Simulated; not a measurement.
Runs of the program on Te2Mo. It takes space group P6_3/mmc (No. 194, hexagonal). Conventional cell: a = 3.518 Å, b = 3.518 Å, c = 13.974 Å, α = 90.00°, β = 90.00°, γ = 120.00°. Around Te (site symmetry 3m) lie 3 Mo at 2.72 Å. Mo (site symmetry -6m2) is surrounded by 6 Te at 2.72 Å.

| task | level | cutoff (eV) | basis error allowed | gap on the mesh (eV) | pressure (GPa) | V0 of scaled cells (Å³/atom) | B0 (GPa) | largest force (eV/Å) |
| --- | --- | --- | --- | --- | --- | --- | --- | --- |
| band structure | r2SCAN | 242 | 0.002 eV/atom | (b) | 2.2 | - | - | 0.08 |
| band structure | PBE | 242 | 0.002 eV/atom | 0.78 | 2.9 | - | - | 0.17 |
| equation of state | PBE | - | 0.001 eV/atom | - | - | 25.71 | 93 | - |
| band structure | LDA | 241 | 0.002 eV/atom | 0.76 | -3.0 | - | - | (c) |
| band structure | PBEsol | 242 | 0.002 eV/atom | 0.76 | -1.1 | - | - | 0.09 |
| equation of state | PBEsol | - | 0.001 eV/atom | - | - | (a) | 105 | - |
| single point | PBE | 261 | 0.001 eV/atom | 0.78 | 2.9 | - | - | 0.17 |
| single point | PBEsol | 261 | 0.001 eV/atom | 0.76 | -1.1 | - | - | 0.09 |

Alike in all rows: potentials or basis all-electron LAPW, scalar-relativistic; no spin polarisation; cell as given; k mesh 9 × 9 × 2; smearing fermi-dirac 0.05 eV.

Estimate the missing entries.

(a) 24.70; (b) 0.89; (c) 0.29.

Caveats: spin-orbit coupling is left out, which moves the levels of the heavy elements (some runs); this functional lacks dispersion, which binds the layers, so the pressure and a relaxed spacing across them are unreliable (some runs); the cell was scaled at fixed shape and fractional positions, which overstates the stiffness of a crystal with free parameters, most of all of layers and chains (some runs); an odd mesh through Γ misses points on the zone boundary, where band edges often lie (some runs).

A k mesh can miss the band edges, and the runs leave out spin-orbit coupling on Mo, Te.

Not every run made on this cell is shown here.

Timing: 8 timed runs behind this (inputs of 6 atoms) needed 26 s to 3.2 min of wall time each (median 57 s), on 4 threads of various AMD EPYC, Arm Neoverse and Intel Xeon processors. Of these: PBEsol single point, 26 s; PBE single point, 27 s; LDA band structure, 56 s; PBEsol band structure, 58 s; PBE equation of state, 3.1 min; PBEsol equation of state, 3.2 min. This isn't a like-for-like benchmark. The hosts were shared with other jobs. The program was a development build.
